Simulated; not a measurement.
# ZnCdSe2: equation of state with LDA

The system is ZnCdSe2.

```xyz
4
Lattice="4.1505 0.0000 0.0000 0.0000 4.1505 0.0000 0.0000 0.0000 5.9620" Properties=species:S:1:pos:R:3 pbc="T T T"
Cd    0.0000    0.0000    0.0000
Se    2.0752    0.0000    1.6331
Se    0.0000    2.0752    4.3289
Zn    2.0752    2.0752    2.9810
```

The cell comes from a database or a generator and needn't be the stable form of this composition.

```json
{
 "Program": "unnamed code",
 "Task": "equation of state",
 "Functional": "LDA",
 "Potentials or basis": "built-in PAW",
 "Cutoff": "420 eV",
 "Density cutoff": "1680 eV",
 "k mesh": "7 × 7 × 5",
 "Occupations": "fermi-dirac, width 0.05 eV",
 "Spin": "no spin polarisation"
}
```

The equilibrium volume is 24.20 Å³/atom (rough: see the caveat). The bulk modulus at fixed shape and positions is 64 GPa (rough).

Energy against volume, from the lowest point:
```tsv
volume (Å³/atom)	energy (meV/atom)
24.135	0.00
24.649	1.54
25.162	7.04
25.676	16.04
26.189	28.15
26.703	43.01
27.216	60.31
```

All runs of the series together: 3.8 min on 2 threads of Intel(R) Xeon(R) Processor @ 2.50GHz (Skylake/Cascade Lake) (shared host).

Caveat: the minimum lies near or beyond the end of the volumes run; the cell was scaled at fixed shape and fractional positions, which overstates the stiffness of a crystal with free parameters, most of all of layers and chains.
